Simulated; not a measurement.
Runs of the program on AlAs. The structure is cubic, space group F-43m (No. 216). The conventional cell has a = 5.661 Å, b = 5.661 Å, c = 5.661 Å, α = 90.00°, β = 90.00°, γ = 90.00°. As (site symmetry -43m) has 4 Al at 2.45 Å as nearest neighbours. Al (site symmetry -43m) is surrounded by 4 As at 2.45 Å.

```tsv
task	level	potentials or basis	cell	cutoff (eV)	smearing	basis error allowed	gap on the mesh (eV)	pressure (GPa)	relaxed volume (Å³/atom)
band structure	RPBE	all-electron LAPW, scalar-relativistic	as given	257	fermi-dirac 0.05 eV	0.001 eV/atom	1.52	4.2	-
relaxation of cell and atoms	revPBE+D3(BJ)	all-electron LAPW, scalar-relativistic	relaxed	-	fermi-dirac 0.05 eV	0.001 eV/atom	(a)	0.0	(c)
relaxation of cell and atoms	BLYP+D4	all-electron LAPW, scalar-relativistic	relaxed	-	fermi-dirac 0.05 eV	0.001 eV/atom	(b)	0.0	22.67
relaxation of cell and atoms	revPBE	all-electron LAPW, scalar-relativistic	relaxed	-	fermi-dirac 0.05 eV	0.001 eV/atom	1.59	0.0	23.87
Born charges and dielectric tensor	PBEsol	all-electron PAW datasets made for the crystal	as given	200	fixed	-	1.33	-	-
```

Alike in all rows: no spin polarisation; k mesh 8 × 8 × 8.

Problem. Fill in the values left out.

Solution. (a) 1.47; (b) 1.70; (c) 22.36.

Caveats: the program warned that the printed levels may be off, so bands, gaps and densities of states are rough (some runs).

A k mesh can miss the band edges, and the runs leave out spin-orbit coupling on As.

The runs don't all hold the same shells in valence.

Runs at the PBE level aren't shown here.

Timing: 5 timed runs behind this (inputs of 2 atoms) took 13 to 67 s of wall time each (median 24 s), on one thread of Arm Neoverse V1 or Intel Xeon Platinum 8259CL (Skylake/Cascade Lake). Among them: BLYP+D4 cell relaxation, 13 s; RPBE band structure, 17 s; revPBE+D3(BJ) cell relaxation, 24 s; revPBE cell relaxation, 27 s. This isn't a like-for-like benchmark. The hosts were shared, and the program was a development build.
